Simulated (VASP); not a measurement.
**P2Ru: equation of state with PBEsol**

Crystal: P2Ru.

```
Ru P
1.0
     5.11690    0.00000    0.00000
     0.00000    5.89150    0.00000
     0.00000    0.00000    2.87090
Ru P
2 4
Direct
  0.50000 0.50000 0.50000
  0.00000 0.00000 0.00000
  0.33830 0.87270 0.50000
  0.66170 0.12730 0.50000
  0.83830 0.62730 0.00000
  0.16170 0.37270 0.00000
```

```
Program             : VASP 6.6.1
Task                : equation of state
Functional          : PBEsol
Potentials or basis : VASP PAW PBE potentials, release 64 (Ru_pv, P)
Cutoff              : 520 eV
k mesh              : 5 × 5 × 9
Occupations         : fermi-dirac, width 0.05 eV
Spin                : no spin polarisation
```

- Equilibrium volume: 14.28 Å³/atom
- Bulk modulus at fixed shape and positions: 214 GPa
- Pressure derivative of the bulk modulus: 4.6

Energy against volume, from the lowest point:
```tsv
volume (Å³/atom)	energy (meV/atom)
13.559	26.26
13.847	8.58
14.136	0.15
14.424	0.00
14.713	7.23
15.001	21.06
15.290	40.77
```


Caveat: the cell was scaled at fixed shape and fractional positions, which overstates the stiffness of a crystal with free parameters, most of all of layers and chains; the PAW data sets were made with another functional, which shifts forces and pressure a little.

The PBEsol equation of state behind this (6 atoms in its input) took 4.9 min of wall time on 2 MPI ranks of Intel Xeon Platinum 8559C (Emerald Rapids). Command: `mpirun -np 2 vasp_std > vasp.out`. The host was shared, so the time is rough.
